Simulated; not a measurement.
**Collinear states of CaNi2**

Computed with DFT r2SCAN, scalar-relativistic, plane waves, PAW.

```cif
data_structure
_symmetry_space_group_name_H-M 'P 1'
_symmetry_Int_Tables_number 1
_cell_length_a 5.0384
_cell_length_b 5.0384
_cell_length_c 5.0384
_cell_angle_alpha 60.000
_cell_angle_beta 60.000
_cell_angle_gamma 60.000
_cell_volume 90.44
loop_
_atom_site_label
_atom_site_type_symbol
_atom_site_fract_x
_atom_site_fract_y
_atom_site_fract_z
_atom_site_occupancy
Ca1 Ca 0.00000 0.00000 0.00000 1
Ca2 Ca 0.25000 0.25000 0.25000 1
Ni1 Ni 0.62500 0.62500 0.62500 1
Ni2 Ni 0.12500 0.62500 0.62500 1
Ni3 Ni 0.62500 0.12500 0.62500 1
Ni4 Ni 0.62500 0.62500 0.12500 1
```

```json
{
 "plane-wave cutoff": "500 eV",
 "Γ-centred k-mesh": "10×10×10",
 "occupation rule": "Gaussian smearing, 0.1 eV",
 "list of starting moments (μB, in atom order)": "0 0 3.5 3.5 3.5 3.5",
 "check for lower electronic states after the SCF": "off"
}
```

All runs keep this geometry, which stands near equilibrium for the lowest state (largest force there 0.000 eV/Å, pressure -0.2 GPa) and needn't be a stable compound; relaxing each order can shift differences of a few meV. r2SCAN tends to overstate moments in metals, so a weak moment here may be absent in the real material. Site moments are spin moments in atom-centred spheres that scale with the neighbour distance. The states are those that the runs reached from these starts; a lower one can exist. No antiferromagnetic start is among these.

Task: Starts tried: no spin; large parallel starting moments. Which state comes out lowest, and what are the moments?

Result: The lowest state is ferromagnetic, reached from the start “large parallel starting moments”, with site moments (μB) Ni +0.25 (×4). The next state lies only 1.70 meV/atom higher, which mesh, smearing and relaxation can turn, so the order isn't settled.

```
                          start ends energy above lowest (meV/atom) site moments (μB) gap on mesh (eV) P (GPa)
                        no spin non-magnetic                            1.70     none over 0.05             metal     -0.4
large parallel starting moments ferromagnetic                            0.00      Ni +0.25 (×4) metal     -0.2
```

Cost: 2 runs of about 4.4 core-minutes in all, on Arm Neoverse V2 (shared hosts).